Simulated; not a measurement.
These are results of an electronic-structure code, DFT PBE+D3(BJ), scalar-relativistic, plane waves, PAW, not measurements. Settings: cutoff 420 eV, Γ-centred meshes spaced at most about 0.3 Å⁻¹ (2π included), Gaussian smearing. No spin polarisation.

Temperature and zero-point effects are left out.

Compare these two cells of MgF₂, each relaxed at this level.

1. Space group P4_2/mnm (No. 136), tetragonal, a = 4.658 Å, c = 3.076 Å. Mg has 6 F at 2.00–2.01 Å; F has 3 Mg at 2.00–2.01 Å.

2. Space group Pa-3 (No. 205), cubic, a = 4.977 Å. Around Mg lie 6 F at 2.03 Å; F has 3 Mg at 2.03 Å.

Problem. Which form is favoured at zero pressure, and by what margin per atom?

Solution. Cell 1 is lower, by 54 meV/atom. Cell 1 has the rutile type, space group P4_2/mnm (No. 136), 11.1 Å³/atom and a gap of 6.98 eV on its mesh; cell 2 has space group Pa-3 (No. 205), 10.3 Å³/atom and a gap of 6.89 eV. The lower one is the more open, so pressure narrows the difference. Origin: cell 1, reached from a Materials Project cell; cell 2, reached from a cell as deposited in COD.

Kohn–Sham gaps at this level usually fall short of measured ones.
